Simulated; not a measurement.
**InF3 in 5 trial structures**

InF3 was placed in 5 structures, taken from a database of computed structures, borrowed from other compounds or built from prototypes, and relaxed with PBEsol and then r2SCAN+rVV10 in a PAW code, symmetry kept. Energies are static, from a final single point; gaps are the least over its mesh and special points. Computed values for non-magnetic cells; some structures come from databases, others from prototypes and may be hypothetical.

```json
{"start": "CaP3 type (No. 2)", "ends in": "C2/c", "volume (Å³/atom)": "13.12", "energy, r2SCAN+rVV10 (meV/atom)": "53", "gap, r2SCAN+rVV10 (eV)": "4.62", "shaken (PBEsol)": "returns (8 atoms)"}
{"start": "TbCl3 type (No. 63)", "ends in": "Cmcm", "volume (Å³/atom)": "10.78", "energy, r2SCAN+rVV10 (meV/atom)": "54", "gap, r2SCAN+rVV10 (eV)": "4.05", "shaken (PBEsol)": "returns (8 atoms)"}
{"start": "database cell R-3c (8 atoms)", "ends in": "R-3c", "volume (Å³/atom)": "13.95", "energy, r2SCAN+rVV10 (meV/atom)": "0", "gap, r2SCAN+rVV10 (eV)": "5.12", "shaken (PBEsol)": "returns (8 atoms)"}
{"start": "AlCl3 type (No. 12)", "ends in": "C2/m", "volume (Å³/atom)": "14.50", "energy, r2SCAN+rVV10 (meV/atom)": "98", "gap, r2SCAN+rVV10 (eV)": "4.83", "shaken (PBEsol)": "returns (8 atoms)"}
{"start": "TiPt3 type (No. 194)", "ends in": "P6_3/mmc", "volume (Å³/atom)": "14.72", "energy, r2SCAN+rVV10 (meV/atom)": "267", "gap, r2SCAN+rVV10 (eV)": "4.33", "shaken (PBEsol)": "falls 109 meV"}
```
Energies count from the lowest cell; the last column tells what a randomly displaced small cell does when relaxed without symmetry, which tests only the distortions that fit it.

Of the symmetric cells the lowest is the one started from database cell R-3c (8 atoms), which ends in R-3c (No. 167), 53 meV an atom below the next (CaP3 type (No. 2)). Other structures, not tried here, could lie lower.

The falls are PBEsol's, in meV an atom on the shaken cell's own mesh; a cell that falls isn't a minimum, and its place in the table may change once it distorts.

The cells in order of energy (the first three):
- database cell R-3c (8 atoms): R-3c, 13.95 Å³ an atom. Around In lie 6 F at 2.07 Å; around F lie 2 In at 2.07 Å.
- CaP3 type (No. 2): C2/c, 13.12 Å³ an atom. In is surrounded by 7 F at 2.09–2.24 Å; F is surrounded by 3 In at 2.18–2.24 Å; F is surrounded by 2 In at 2.09–2.10 Å.
- TbCl3 type (No. 63): Cmcm, 10.78 Å³ an atom. In is surrounded by 9 F at 2.19–2.45 Å; F is surrounded by 3 In at 2.19–2.26 Å; F is surrounded by 3 In at 2.20–2.45 Å.

The lowest symmetric cell:
```yaml
crystal:
  lattice:
    - [2.56122, 1.47872, 4.90949]
    - [-2.56122, 1.47872, 4.90949]
    - [0.00000, -2.95744, 4.90949]
  atoms:
    - { symbol: In, position: [0.50000, 0.50000, 0.50000] }
    - { symbol: In, position: [0.00000, 0.00000, 0.00000] }
    - { symbol: F, position: [0.40258, 0.75000, 0.09742] }
    - { symbol: F, position: [0.75000, 0.09742, 0.40258] }
    - { symbol: F, position: [0.90258, 0.59742, 0.25000] }
    - { symbol: F, position: [0.25000, 0.90258, 0.59742] }
    - { symbol: F, position: [0.59742, 0.25000, 0.90258] }
    - { symbol: F, position: [0.09742, 0.40258, 0.75000] }
```

No spin-orbit coupling is included; it can move band edges with weight on the heavy atoms by tenths of an eV.

Wall-clock times with 8 atoms in the input: r2SCAN+rVV10 single point (5 runs), 8.1 to 53 s each; PBEsol relaxation (10 runs), 50 s to 5 min each; r2SCAN+rVV10 relaxation (5 runs), 71 s to 4.2 min each. They ran on 4 threads of various AMD EPYC and Intel Xeon processors. Launch command: `dft run input.yaml --threads 4 --pin off --max-ram 4608MiB --backend cpu --events-out ev --progress --plain --runs-dir out`. This isn't a like-for-like benchmark. The hosts were shared, and the program was a development build.
